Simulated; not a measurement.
Runs of the program on TaRu. The structure is orthorhombic, space group Cmmm (No. 65). Conventional cell: a = 3.308 Å, b = 4.683 Å, c = 4.162 Å, α = 90.00°, β = 90.00°, γ = 90.00°. Ta (site symmetry mmm) is surrounded by 4 Ru at 2.66 Å and 4 Ta at 2.87 Å. Around Ru (site symmetry mmm) lie 4 Ta at 2.66 Å and 4 Ru at 2.87 Å. The cell comes from a database or a generator and needn't be the stable form of this composition.

```tsv
task	level	cutoff (eV)	pressure (GPa)	V0 of scaled cells (Å³/atom)	B0 (GPa)
band structure	PBEsol	296	-8.7	-	-
band structure	LDA	296	-13.9	-	-
equation of state	LDA	-	-	(a)	277
equation of state	r2SCAN	-	-	15.79	256
equation of state	PBEsol	-	-	(b)	(c)
```

Alike in all rows: potentials or basis all-electron LAPW, scalar-relativistic; no spin polarisation; cell as given; k mesh 10 × 10 × 7; smearing fermi-dirac 0.05 eV; basis error allowed 0.001 eV/atom.

Q: Fill in the values left out.

A: (a) 15.23; (b) 15.55; (c) 262.

Caveats: the cell was scaled at fixed shape and fractional positions, which overstates the stiffness of a crystal with free parameters, most of all of layers and chains (some runs).

Runs at the PBE level aren't shown here.

Wall-clock times with 2 atoms in the input: PBEsol band structure, 83 s; LDA band structure, 84 s; PBEsol equation of state, 7.4 min; LDA equation of state, 7.5 min; r2SCAN equation of state, 8.7 min. They ran on one thread of Intel Xeon Platinum 8259CL (Skylake/Cascade Lake). Each time covers all that its run computed. The hosts were shared, and the program was a development build.
